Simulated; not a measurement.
The system is HfTc.

```
Hf Tc
1.0
     3.27000    0.00000    0.00000
     0.00000    3.27000    0.00000
     0.00000    0.00000    3.27000
Hf Tc
1 1
Direct
  0.00000 0.00000 0.00000
  0.50000 0.50000 0.50000
```

```yaml
Program: an electronic-structure code
Task: single point
Functional: PBE
Potentials_or_basis: built-in PAW earlier set
Cutoff: "500 eV (not typed: the program's choice for these potentials)"
k_mesh: 8 × 8 × 8
Occupations: fermi-dirac, width 0.05 eV
Spin: no spin polarisation
```

On this cell: pressure -0.5 GPa; largest force zero by symmetry; band gap on the k mesh none (metal or under the smearing width).

The same run follows on a disturbed copy (atoms moved at random, drawn with an rms of 0.05 Å):

```
Hf Tc
1.0
     3.27000    0.00000    0.00000
     0.00000    3.27000    0.00000
     0.00000    0.00000    3.27000
Hf Tc
1 1
Direct
  0.99448 0.00564 0.00311
  0.50276 0.50447 0.49722
```

Problem. What changes?

Solution. The energy (extrapolated to zero smearing) moves by +2.2 meV/atom; pressure -0.4 GPa; largest force 0.254 eV/Å; band gap on the k mesh none (metal or under the smearing width).

Forces in eV/Å, atoms in the order of the input:
```
Hf   0.206 -0.029 -0.147
Tc  -0.206  0.029  0.147
```

Time and hardware: of two timed runs behind this (PBE single point; inputs of 2 atoms), the shorter needed 1.3 s of wall time and the longer 11 s, on 2 threads of Arm Neoverse V2. Launch command: `dft run input.yaml --threads 2 --pin off --max-ram 5120MiB --backend cpu --events-out ev --progress --plain --runs-dir out`. The hosts were shared with other jobs. The program was a development build.
